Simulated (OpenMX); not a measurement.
Crystal: AsP.

```xyz
2
Lattice="1.8426 1.0638 3.3263 -1.8426 1.0638 3.3263 0.0000 -2.1277 3.3263" Properties=species:S:1:pos:R:3 pbc="T T T"
As    0.0000    0.0000    7.7089
P     0.0000    0.0000    2.2700
```

The cell comes from a database or a generator and needn't be the stable form of this composition.

| Quantity | Value |
| --- | --- |
| Program | OpenMX 3.8.5 |
| Task | single point |
| Functional | PBE |
| Potentials or basis | OpenMX 2013 PBE set, As7.0-s3p2d2, P7.0-s2p2d1f1, grid cutoff 500 Ry |
| k mesh | 9 × 9 × 9 |
| Occupations | fermi-dirac, width 0.05 eV |
| Spin | no spin polarisation |

On this cell: pressure 1.6 GPa; largest force 0.438 eV/Å; band gap on the k mesh none (metal or under the smearing width).

The same run follows on a disturbed copy (atoms moved at random, drawn with an rms of 0.05 Å):

```xyz
2
Lattice="1.8426 1.0638 3.3263 -1.8426 1.0638 3.3263 0.0000 -2.1277 3.3263" Properties=species:S:1:pos:R:3 pbc="T T T"
As    0.0003    0.0241    7.7378
P     0.0077   -0.0259    2.2883
```

Q: What does the disturbed cell give?

A: The energy (extrapolated to zero smearing) moves by +6.0 meV/atom; pressure 2.0 GPa; largest force 0.594 eV/Å; band gap on the k mesh none (metal or under the smearing width).

Forces on the atoms (eV/Å):
```
As   0.034 -0.301 -0.498
P   -0.036  0.288  0.518
```

Caveats: the basis of atomic orbitals isn't converged, which shifts pressures, moduli and gaps.

Of two timed runs behind this (PBE single point; inputs of 2 atoms), the shorter took 69 s of wall time and the longer 70 s, on one thread of AMD EPYC 9R45 (Zen 5). Launch command: `openmx AsP.dat -nt 1 > AsP.std`. The hosts were shared, so the times are rough.
